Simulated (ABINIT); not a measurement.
The system is CaOsO3.

```
CELL_PARAMETERS angstrom
3.95216 0.00000 0.00000
0.00000 3.95216 0.00000
0.00000 0.00000 3.95216
ATOMIC_POSITIONS crystal
Os 0.50000 0.50000 0.50000
Ca 0.00000 0.00000 0.00000
O 0.00000 0.50000 0.50000
O 0.50000 0.00000 0.50000
O 0.50000 0.50000 0.00000
```

The cell comes from a database or a generator and needn't be the stable form of this composition.

| Property | Result |
| --- | --- |
| Program | ABINIT 10.8.3 (patched build) |
| Task | single point |
| Functional | PBE |
| Potentials or basis | JTH PAW PBE v2.0 |
| Cutoff | 626 eV |
| k mesh | 7 × 7 × 7 |
| Occupations | fermi-dirac, width 0.05 eV |
| Spin | no spin polarisation |

On this cell: pressure -1.0 GPa; largest force zero by symmetry; band gap on the k mesh none (metal or under the smearing width).

The same run follows on a disturbed copy (atoms moved at random, drawn with an rms of 0.05 Å):

```
CELL_PARAMETERS angstrom
3.95216 0.00000 0.00000
0.00000 3.95216 0.00000
0.00000 0.00000 3.95216
ATOMIC_POSITIONS crystal
Os 0.50327 0.50312 0.49716
Ca 0.99386 0.99575 0.00033
O 0.00080 0.49415 0.49871
O 0.51732 0.99735 0.51190
O 0.50929 0.50531 0.99168
```

Question: What changes?

Answer: The energy (extrapolated to zero smearing) moves by +3.3 meV/atom; pressure -0.8 GPa; largest force 0.758 eV/Å; band gap on the k mesh none (metal or under the smearing width).

Forces in eV/Å, atoms in the order of the input:
```
Os  -0.226 -0.600 -0.404
Ca  -0.108  0.023 -0.069
O    0.363  0.021 -0.084
O   -0.013  0.539 -0.078
O   -0.017  0.017  0.635
```

Stress tensor (GPa, compression positive):
```
-1.21  0.15 -0.04
 0.15  0.01 -0.02
-0.04 -0.02 -1.09
```

Caveats: the atomic spheres overlap.

Timing: of two timed runs behind this (PBE single point; inputs of 5 atoms), the shorter took 75 s of wall time and the longer 11 min, on one thread of Arm Neoverse N1. Launch command: `abinit run.abi > log 2>&1`. The hosts were shared, so the times are rough.
